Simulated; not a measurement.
**TlBr: the effect of functional**

The system is TlBr.

```
CELL_PARAMETERS angstrom
3.98000 0.00000 0.00000
0.00000 3.98000 0.00000
0.00000 0.00000 3.98000
ATOMIC_POSITIONS crystal
Tl 0.00000 0.00000 0.00000
Br 0.50000 0.50000 0.50000
```

Alike in all runs:

```yaml
Program: an electronic-structure code
Task: single point
Potentials_or_basis: all-electron PAW datasets made for the crystal
k_mesh: 6 × 6 × 6
Occupations: fermi-dirac, width 0.05 eV
Spin: no spin polarisation
```

```tsv
functional	cutoff	gap on the mesh (eV)	pressure (GPa)
PBEsol	240 eV (chosen from the basis error)	1.73	-1.2
HSE06	270 eV (chosen from the basis error)	?	?
PBE0	270 eV (chosen from the basis error)	3.16	0.9
```

What does the run with functional HSE06 give?

gap on the mesh 2.54 eV; pressure 0.9 GPa.

Caveats: spin-orbit coupling is left out, which as a rule narrows the gap of such compounds by several tenths of an eV.

A k mesh can miss the band edges.

The runs don't all hold the same shells in valence.

Wall-clock times with 2 atoms in the input, where recorded: PBEsol single point, 4.1 s on 2 threads of Intel Xeon at 2.5 GHz (Skylake/Cascade Lake); PBE0 single point, 7 min on one thread of Intel Xeon at 2.7 GHz. This isn't a like-for-like benchmark. The hosts were shared, so the times are rough. The program was a development build.
